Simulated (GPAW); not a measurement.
Runs of GPAW 26.7.0 on TiAl. The structure is cubic, space group Pm-3m (No. 221). Conventional cell: a = 3.179 Å, b = 3.179 Å, c = 3.179 Å, α = 90.00°, β = 90.00°, γ = 90.00°. Ti (site symmetry m-3m) is surrounded by 8 Al at 2.75 Å. Al (site symmetry m-3m) has 8 Ti at 2.75 Å as nearest neighbours. The cell comes from a database or a generator and needn't be the stable form of this composition.

| level | gap on the mesh (eV) | pressure (GPa) | relaxed volume (Å³/atom) |
| --- | --- | --- | --- |
| PBEsol | none | 0.0 | (a) |
| PBEsol+D3(BJ)+ATM | none | 0.0 | 15.20 |
| PBEsol+D4 | none | 0.1 | 15.49 |
| PBEsol+D3(BJ) | none | 0.0 | 15.09 |
| PBEsol+D3 | none | 0.0 | (b) |

Alike in all rows: task relaxation of cell and atoms; potentials or basis PAW data sets generated in the run's folder for this functional, pw; no spin polarisation; cell relaxed; k mesh 8 × 8 × 8; cutoff (eV) 600; smearing fermi-dirac 0.05 eV.

Problem. Estimate the missing entries.

Solution. (a) 15.72; (b) 15.27.

Caveats: the real-space grid changes only in steps as the cell moves; pairwise dispersion overbinds metals, which lowers pressure and volume (some runs).

A gap of «none» marks a metal or a gap under the smearing width.

Run times: 5 timed runs behind this (inputs of 2 atoms) took 38 to 51 s of wall time each (median 48 s), on one thread of Intel Xeon Platinum 8259CL (Skylake/Cascade Lake). Among them: PBEsol cell relaxation, 38 s; PBEsol+D3 cell relaxation, 49 s. The times give a sense of scale, and aren't a controlled comparison. The hosts were shared with other jobs, which can slow a run.
